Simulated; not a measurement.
**CO2 with arsenic replacing O: field gradients at two levels of theory**

Cell: a supercell of CO2 (space group Pbcn) built from a Materials Project structure (computed, not necessarily an observed phase), with the ions relaxed around the defect (PBE).

```
C As O
1.0
    -4.78455    6.31554    5.67889
     4.78455   -6.31554    5.67889
     4.78455    6.31554   -5.67889
C As O
16 1 31
Direct
  0.78661 0.60354 0.65537
  0.30569 0.10221 0.66608
  0.30119 0.61930 0.15445
  0.80565 0.09772 0.15094
  0.56679 0.41207 0.20587
  0.05203 0.89185 0.20033
  0.05052 0.38054 0.70008
  0.56779 0.91186 0.69896
  0.44803 0.10996 0.30069
  0.94802 0.60528 0.29591
  0.95046 0.10834 0.81502
  0.43240 0.58584 0.79092
  0.21834 0.36790 0.32304
  0.69238 0.89824 0.33498
  0.69615 0.39785 0.84683
  0.19722 0.90357 0.85118
  0.11392 0.45992 0.43948
  0.62002 0.95228 0.41444
  0.62341 0.44750 0.92771
  0.10060 0.91883 0.90624
  0.29067 0.30585 0.24316
  0.76329 0.84333 0.25410
  0.76761 0.34791 0.76416
  0.29228 0.88740 0.79430
  0.38027 0.42750 0.69476
  0.87323 0.95525 0.69135
  0.86530 0.46057 0.16136
  0.36874 0.96353 0.16774
  0.63066 0.56703 0.32594
  0.13305 0.03674 0.33395
  0.11950 0.53679 0.81831
  0.63420 0.06265 0.82800
  0.52795 0.25498 0.43415
  0.01963 0.75711 0.42339
  0.02665 0.26147 0.93713
  0.48730 0.74445 0.89149
  0.50237 0.76204 0.57061
  0.97870 0.22172 0.59394
  0.97120 0.74601 0.06724
  0.50778 0.25809 0.08612
  0.71634 0.65007 0.74101
  0.23035 0.14694 0.74506
  0.22751 0.68188 0.22403
  0.73219 0.14530 0.23285
  0.85702 0.55607 0.57022
  0.38241 0.05827 0.58863
  0.37644 0.55846 0.08506
  0.86015 0.02798 0.05345
```

Atom numbers follow the list; atoms alike are taken as one site, whose name carries the number of the first.

First run. Computed with an electronic-structure code: DFT, PBE, plane waves and PAW, scalar-relativistic, 420 eV cutoff, Γ-centred 2×3×3 k-points, Fermi–Dirac smearing 0.01 eV, cell charge -1.

```json
{"site": "C1", "atom": "1", "V_zz (10²¹ V/m²)": "-2.90", "η": "0.03"}
{"site": "C2", "atom": "2", "V_zz (10²¹ V/m²)": "-2.92", "η": "0.02"}
{"site": "C3", "atom": "3", "V_zz (10²¹ V/m²)": "-2.90", "η": "0.01"}
{"site": "C5", "atom": "5", "V_zz (10²¹ V/m²)": "-2.94", "η": "0.03"}
{"site": "C6", "atom": "6", "V_zz (10²¹ V/m²)": "-2.88", "η": "0.02"}
{"site": "C8", "atom": "8", "V_zz (10²¹ V/m²)": "-2.88", "η": "0.06"}
{"site": "C9", "atom": "9", "V_zz (10²¹ V/m²)": "-2.91", "η": "0.03"}
{"site": "C11", "atom": "11", "V_zz (10²¹ V/m²)": "-2.90", "η": "0.02"}
{"site": "C13", "atom": "13", "V_zz (10²¹ V/m²)": "-3.19", "η": "0.13"}
{"site": "C14", "atom": "14", "V_zz (10²¹ V/m²)": "-2.92", "η": "0.02"}
{"site": "C15", "atom": "15", "V_zz (10²¹ V/m²)": "-2.91", "η": "0.02"}
{"site": "As", "atom": "17", "V_zz (10²¹ V/m²)": "17.94", "η": "0.01"}
{"site": "O21", "atom": "21", "V_zz (10²¹ V/m²)": "4.75", "η": "0.19"}
{"site": "O37", "atom": "37", "V_zz (10²¹ V/m²)": "6.56", "η": "0.05"}
```

Second run. The same atoms and settings, except that the functional is r2SCAN and the cutoff is 500 eV.

Q: What does the second run give?

A: 

```
site  atom   V_zz     η  change of V_zz
  C1     1  -3.53  0.02           -0.63
  C2     2  -3.54  0.01           -0.62
  C3     3  -3.52  0.01           -0.62
  C5     5  -3.56  0.02           -0.62
  C6     6  -3.50  0.02           -0.62
  C8     8  -3.50  0.05           -0.62
  C9     9  -3.54  0.02           -0.63
 C11    11  -3.53  0.01           -0.63
 C13    13  -3.66  0.11           -0.47
 C14    14  -3.54  0.02           -0.62
 C15    15  -3.53  0.02           -0.62
  As    17  19.88  0.01           +1.94
 O21    21   5.09  0.16           +0.34
 O37    37   7.11  0.05           +0.55
```

The largest change of V_zz is on As, from 17.94 to 19.88. In per cent, |V_zz| changes by +15 to +22 on C, +11 on As, +7 to +8 on O (all sites that start above 0.5). The table leaves out 34 of the 48 sites, with |V_zz| up to 8.23; their tensors move by 0.63 at most along any direction. The statements above cover all sites.

The defect repeats with the cell of 48 atoms, so it feels its images: sites between two images don't show the values beside a lone defect, and zeros or small values of η there can come from the images' arrangement. C and O carry a gradient in the pure host already, so the values there aren't the defect's effect alone. A uniform background compensates the cell's charge.

Of two timed runs behind this (inputs of 48 atoms), the shorter took 74 s of wall time and the longer 6.3 min, on 4 threads of Intel Xeon Platinum 8488C (Sapphire Rapids). Launch command: `dft run input.yaml --threads 4 --pin off --max-ram 8192MiB --backend cpu --events-out ev --progress --plain --runs-dir out`. The machines were shared with other jobs. The program was a development build.
